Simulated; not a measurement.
# Varying the input for AgI

The reference input for the program (plane-wave DFT with PAW):

```yaml
crystal:
  lattice:
    - [0.0, 3.0845, 3.0845]
    - [3.0845, 0.0, 3.0845]
    - [3.0845, 3.0845, 0.0]
  atoms:
    - { symbol: Ag, position: [0.0, 0.0, 0.0] }
    - { symbol: I, position: [0.5, 0.5, 0.5] }
basis:
  ecutwfc: 420
kpoints:
  mp_grid: { grid: [4, 4, 4] }
hamiltonian:
  xc: pbe
scf:
  occupations: { method: gaussian, width: 0.1 }
output:
  forces: true
  stress: true
  eigenvalues: true
```

Command:

```bash
dft run input.yaml --threads 1 --pin off --max-ram 1331MiB --backend cpu --events-out ev --progress --plain --runs-dir out
```

The run converges in 6 SCF iterations on 8 irreducible k-points: pressure 0.17 GPa, gap on the sampled k-points 0.72 eV.

The inputs are trials, many of them unsound on purpose. Their numbers show the effect of the settings and aren't properties of the material. Each trial's input is given as a difference from the reference's; energies are extrapolated to zero smearing where there is one, and pressure is positive in compression. Charged cells sit in a uniform background, and their pressures hang on that convention.

Trial 1:

```diff
 basis:
-  ecutwfc: 420
+  ecutwfc: 500
+  ecutrho_ratio: 12
 kpoints:
-  mp_grid: { grid: [4, 4, 4] }
+  mp_grid: { grid: [1, 1, 1] }
 hamiltonian:
-  xc: pbe
+  xc: r2scan
 scf:
-  occupations: { method: gaussian, width: 0.1 }
+  occupations: { method: gaussian, width: "0.01 Ry" }
+  eigensolver: { mixed_precision: false }
+  max_iter: 51
```

What happens?

The run converges in 8 SCF iterations on 1 irreducible k-point: pressure 11.81 GPa, gap on the sampled k-points 2.12 eV.

Trial 2:

```diff
+total_charge: -0.5
-basis:
-  ecutwfc: 420
+basis: {}
 kpoints:
-  mp_grid: { grid: [4, 4, 4] }
+  mp_grid: { grid: [2, 2, 2], shift: [0.25, 0.25, 0.25] }
 hamiltonian:
+  dispersion: d3bj
 scf:
+  n_extra_bands: 2
+  eigensolver: { mixed_precision: false }
+  max_iter: 50
```

What does the program give?

The run converges in 9 SCF iterations on 4 irreducible k-points: pressure 1.31 GPa (with the neutralising background of the charged cell), no gap. It warns that the mesh lowers the symmetry.

Trial 3 (volume scaled):

```diff
 crystal:
   lattice:
-    - [0.0, 3.0845, 3.0845]
-    - [3.0845, 0.0, 3.0845]
-    - [3.0845, 3.0845, 0.0]
+    - [0.0, 3.2032496114, 3.2032496114]
+    - [3.2032496114, 0.0, 3.2032496114]
+    - [3.2032496114, 3.2032496114, 0.0]
+total_charge: -0.5
 kpoints:
-  mp_grid: { grid: [4, 4, 4] }
+  mp_grid: { grid: [2, 2, 2], shift: [0.5, 0.5, 0] }
+  band_path: { path: [VBM, CBM], npoints: 5 }
 hamiltonian:
-  xc: pbe
+  xc: rpbe
 scf:
+  n_extra_bands: 5
+  convergence: { dr2_threshold: "1e-2 eV" }
```

What does the program give?

The run converges in 6 SCF iterations on 3 irreducible k-points: pressure 1.50 GPa (with the neutralising background of the charged cell), no gap. It warns that the SCF threshold is loose for the forces; that not every printed level is settled; that the SCF threshold is loose for the stress; that the mesh lowers the symmetry.

Trial 4:

```diff
 basis:
+  ecutrho_ratio: 1
 kpoints:
-  mp_grid: { grid: [4, 4, 4] }
+  mp_grid: { grid: [1, 4, 3], shift: [0, 0, 0.5] }
 hamiltonian:
+  hubbard: { sites: [{ species: Ag, l: d, u_eff: 3.6 }], projectors: atomic }
 scf:
+  max_iter: 300
```

What happens?

The run converges in 7 SCF iterations on 7 irreducible k-points: pressure 4.97 GPa, gap on the sampled k-points 0.78 eV. It warns that the density cutoff lies under the recommended one; that the mesh lowers the symmetry. Under a U the state reached may not be the lowest.

Wall time of the runs with 2 atoms in the input: PBE single point, 2 s; PBE+D3(BJ) single point, 2.4 s; PBE+U single point, 2.7 s; r2SCAN single point, 21 s; RPBE single point, 26 s. They ran on one thread (processor not recorded). Each time covers all that its run computed. The program was a development build.
